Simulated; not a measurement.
# Na2Te: enthalpy against pressure

Na2Te, Fm-3m, a = 7.246 Å. The structure is a COD entry; whether it is the stable form wasn't checked. The program: PBEsol, PAW, 420 eV, Γ-centred 6×6×6 mesh on 3 atoms, Gaussian smearing 0.02 eV; no spin polarisation. Cell and atoms are relaxed at each pressure, and no other structure is tried, so the rows at high pressure may lie past a change of phase. y is the enthalpy over the state at zero pressure; there V0 = 31.698 Å³/atom. The pressures are the targets, met within 0.07 GPa.

```tsv
P (GPa)	y (eV/atom)
-3.0	-0.6588
0.0	0.0000
3.0	0.5583
8.0	1.3845
15.0	?
30.0	4.3465
60.0	7.6162
```

Question: Fit y = c1 P + c2 P² + c3 P³ to the other rows, say what c1 and c2 mean, and predict the missing value.

Answer: Least squares on the rows shown. y = 0.19386 P − 0.0021627 P² + 1.7459×10⁻⁵ P³. Since dH/dP = V, c1 is V0: 0.19386 eV/GPa × 160.2 = 31.056 Å³ against 31.698; c2 = −V0/(2B0) gives B0 = 45 GPa, where a Birch–Murnaghan fit to the volumes of the same runs (not shown) gives 20 GPa: a cubic over this range folds the higher terms into c2. Above P = −c2/(3 c3) = 41 GPa the cubic's slope, the volume, would rise with pressure, so the form fails there. With a term in P⁴ added, the coefficient of P becomes 0.2029, 5 % more, which shows how far this figure hangs on the form. At P = 15.0 the fit asked for gives 2.4802 eV/atom. The run gave 2.4151 eV/atom, so the fit is 0.0651 eV/atom too high, 0.79 % of the span of the series, against an rms of 0.0306 eV/atom on the fitted rows. With a term in P⁴ added, a fit to the same known rows predicts 2.3533 eV/atom, which misses by about as much or more on the other side: the known rows don't fix the higher terms.

The mesh isn't the same in all rows (6×6×6, 8×8×8).

Time and hardware: 13 of the runs behind this (inputs of 3 atoms) needed 4.8 to 15 s of wall time each (median 10 s), on one thread of Arm Neoverse V1 or Intel Xeon Platinum 8259CL (Skylake/Cascade Lake). Of these: PBEsol cell relaxation, 10 s. Launch command: `dft run input.yaml --threads 1 --pin off --max-ram 2560MiB --backend cpu --events-out ev --progress --plain --runs-dir out`. The hosts were shared with other jobs. The program was a development build.
